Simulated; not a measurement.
Runs of the program on Sc. Symmetry: P6_3/mmc, No. 194, hexagonal system. Conventional cell: a = 3.309 Å, b = 3.309 Å, c = 5.273 Å, α = 90.00°, β = 90.00°, γ = 120.00°. Sc (site symmetry -6m2) has 12 Sc at 3.26 to 3.31 Å as nearest neighbours.

```tsv
task	level	potentials or basis	spin	U	cell	k mesh	cutoff (eV)	smearing	basis error allowed	gap on the mesh (eV)	pressure (GPa)	moment (μB)	V0 of scaled cells (Å³/atom)	B0 (GPa)
single point	PBE	all-electron LAPW, scalar-relativistic	off	-	as given	9 × 9 × 5	167	fermi-dirac 0.05 eV	0.001 eV/atom	none	-0.7	-	-	-
single point	RPBE	all-electron LAPW, scalar-relativistic	off	-	as given	9 × 9 × 5	167	gaussian 0.05 eV	0.001 eV/atom	none	(c)	-	-	-
single point	r2SCAN+U	all-electron LAPW, scalar-relativistic	off	Sc d U = 4.3 eV	cell strained at random at fixed volume	9 × 9 × 5	171	fermi-dirac 0.02 eV	0.001 eV/atom	none	(a)	-	-	-
band structure	PBEsol+U	all-electron LAPW, scalar-relativistic	off	Sc d U = 4.3 eV	as given	9 × 9 × 5	167	fermi-dirac 0.05 eV	0.001 eV/atom	-	5.0	-	-	-
atomic charges	PBEsol	all-electron LAPW, scalar-relativistic	non-collinear, antiferromagnetic start	-	as given	7 × 7 × 4	180	gaussian 0.01 eV	0.0005 eV/atom	none	(b)	0.00	-	-
atomic charges	LDA+D3(BJ)	all-electron LAPW, scalar-relativistic	off	-	as given	9 × 9 × 5	168	fermi-dirac 0.05 eV	0.001 eV/atom	none	-7.8	-	-	-
equation of state	PBE-LYP	all-electron LAPW, point nuclei	non-collinear, random start	-	as given	7 × 7 × 4	-	fermi-dirac 0.01 eV	0.001 eV/atom	-	-	-	24.98	54
density of states	RPBE+D3(BJ)	all-electron LAPW, relativistic spinors	non-collinear, antiferromagnetic start, SOC	-	as given	7 × 7 × 4	181	gaussian 0.01 eV	0.0005 eV/atom	none	-19.6	0.00	-	-
equation of state	PBE	all-electron LAPW, scalar-relativistic	off	-	as given	9 × 9 × 5	-	fermi-dirac 0.05 eV	0.0005 eV/atom	-	-	-	24.69	54
single point	PBEsol	all-electron LAPW, scalar-relativistic	off	-	as given	9 × 9 × 5	167	gaussian 0.02 eV	0.001 eV/atom	none	-2.8	-	-	-
single point	PBE	all-electron LAPW, scalar-relativistic	off	-	as given	9 × 9 × 5	167	gaussian 0.1 eV	0.001 eV/atom	none	-0.7	-	-	-
```

**Question.** Fill in the values left out.

**Answer.** (a) 8.1; (b) -3.1; (c) 1.3.

Caveats: U is the effective U less J, on atomic orbitals that reach past the spheres (some runs); U without spin polarisation on a metal has little footing (some runs); the U is typed as a test and isn't derived for this compound (some runs); the k mesh is thin for a metal, which can move the energy by tens of meV per atom (some runs); pairwise dispersion overbinds metals, which lowers pressure and volume (some runs); the cell was scaled at fixed shape and fractional positions, which overstates the stiffness of a crystal with free parameters, most of all of layers and chains (some runs); so large a pressure means that the cell lies far from this level's equilibrium, or that cutoff or potentials fall short (some runs).

A k mesh can miss the band edges.

A gap of «none» marks a metal or a gap under the smearing width.

Not every run made on this cell is shown here.

Run times: 11 timed runs behind this (inputs of 2 atoms) took 3.6 s to 8 min of wall time each (median 17 s), on one thread of various AMD EPYC, Arm Neoverse and Intel Xeon processors. Among them: PBE single point (2 runs), 3.6 to 5.9 s each; PBEsol single point, 6.5 s; RPBE single point, 7.2 s; PBE equation of state, 28 s; r2SCAN+U single point, 42 s; PBE-LYP equation of state, 8 min. This isn't a like-for-like benchmark. The hosts were shared with other jobs. The program was a development build.
